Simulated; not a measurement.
## MgCu$_{4}$Sn

```
CELL_PARAMETERS angstrom
0.00000 3.52100 3.52100
3.52100 0.00000 3.52100
3.52100 3.52100 0.00000
ATOMIC_POSITIONS crystal
Mg 0.75000 0.75000 0.75000
Cu 0.37500 0.87500 0.37500
Cu 0.37500 0.37500 0.87500
Cu 0.37500 0.37500 0.37500
Cu 0.87500 0.37500 0.37500
Sn 0.00000 0.00000 0.00000
```

Atoms are numbered in the order listed.

The conventional cell has a = 7.042 Å, b = 7.042 Å, c = 7.042 Å, α = 90.00°, β = 90.00°, γ = 90.00°. Mg (atom 1) has 12 Cu at 2.92 Å and 4 Sn at 3.05 Å as nearest neighbours. Around Cu (atom 2) lie 6 Cu at 2.49 Å. Around Sn (atom 6) lie 12 Cu at 2.92 Å and 4 Mg at 3.05 Å.

The cell is COD entry 1525035, as deposited and not checked against the literature; nothing was relaxed. Its inner coordinates are ideal values, not refined ones.

No spin–orbit coupling, which matters for the heavy atoms here.

Levels of theory: DFT, PBE, all-electron LAPW, scalar-relativistic; DFT, PBE, PAW with the program's default frozen-core files, scalar-relativistic.

For LAPW: a Γ-centred 9×9×9 k mesh, Fermi–Dirac smearing of 0.08 eV, basis error target 1 meV/atom, no spin polarisation. PAW takes a cutoff of 420 eV at this cell. The runs share mesh, smearing and spin set-up. Values come from LAPW unless marked.

```json
{"Pressure at this cell": "1.87 GPa", "Band gap": "none: bands cross the Fermi level, a metal", "Largest force": "0.133 eV/Å on Cu3", "Density of states at the Fermi level (0.2 eV bin)": "0.76 states/eV per cell", "Löwdin charges (with 0.91 e of the cell spilling out of the atomic basis, so their sizes and signs hang on that basis)": "Mg1 1.21, Cu2 0.23, Sn6 -1.22 e", "Bader charges (from the PAW run)": "Mg1 +1.56, Cu2 -0.36, Sn6 -0.13 e", "Volume per atom": "14.55 Å³"}
```

Of two timed runs behind this (inputs of 6 atoms), the shorter took 31 s of wall time and the longer 98 s, on 2 threads (processor not recorded). The program was a development build.
